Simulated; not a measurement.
Runs of the program on SrMn2P2. Symmetry: P-3m1, No. 164, trigonal system. The conventional cell has a = 3.852 Å, b = 3.852 Å, c = 7.126 Å, α = 90.00°, β = 90.00°, γ = 120.00°. Sr (site symmetry -3m) is surrounded by 6 P at 3.06 Å. Around Mn (site symmetry 3m) lie 4 P at 2.27 to 2.32 Å. P (site symmetry 3m) has 4 Mn at 2.27 to 2.32 Å as nearest neighbours. The cell is a database's computed one.

```csv
task,level,cell,smearing,points for each segment of the path,gap on the mesh (eV),pressure (GPa),moment (μB),relaxed volume (Å³/atom),largest force (eV/Å)
single point,PBE,as given,gaussian 0.011 eV,-,none,-0.4,4.18,-,0.08
band structure,PBE,as given,fermi-dirac 0.05 eV,14,none,(b),4.19,-,0.07
single point,PBE,as given,gaussian 0.012 eV,-,none,-0.4,4.18,-,0.08
relaxation of cell and atoms,PBE,relaxed,fermi-dirac 0.05 eV,-,-,0.0,4.15,18.23,0.01
relaxation of cell and atoms,BLYP,relaxed,fermi-dirac 0.05 eV,-,none,0.0,4.60,(a),-
```

Alike in all rows: potentials or basis built-in PAW; spin collinear, ferromagnetic start; k mesh 8 × 8 × 4; cutoff (eV) 420.

Task: Estimate the missing entries.

Result: (a) 19.34; (b) -0.3.

Caveats: only a ferromagnetic start was run, and an antiferromagnetic order may lie lower in energy; the plane-wave basis is chosen anew once the cell has moved, so the energies of steps on either side of that aren't comparable (some runs); the PAW data sets come from PBE, with cores solved anew for the run's functional, which leaves a small shift of forces and pressure (some runs).

A k mesh can miss the band edges, and the runs leave out spin-orbit coupling on Sr.

A gap of «none» marks a metal or a gap under the smearing width.

Wall times with 5 atoms in the input: PBE single point (2 runs), 12 s each; PBE band structure, 19 s; PBE cell relaxation, 34 s; BLYP cell relaxation, 47 s. They ran on 2 threads of Intel Xeon Platinum 8259CL (Skylake/Cascade Lake) or Intel Xeon Platinum 8375C (Ice Lake). Launch command: `dft run input.yaml --threads 2 --pin off --max-ram 5632MiB --backend cpu --events-out ev --progress --plain --runs-dir out`. The times give a sense of scale, and aren't a controlled comparison. The hosts were shared with other jobs. The program was a development build.
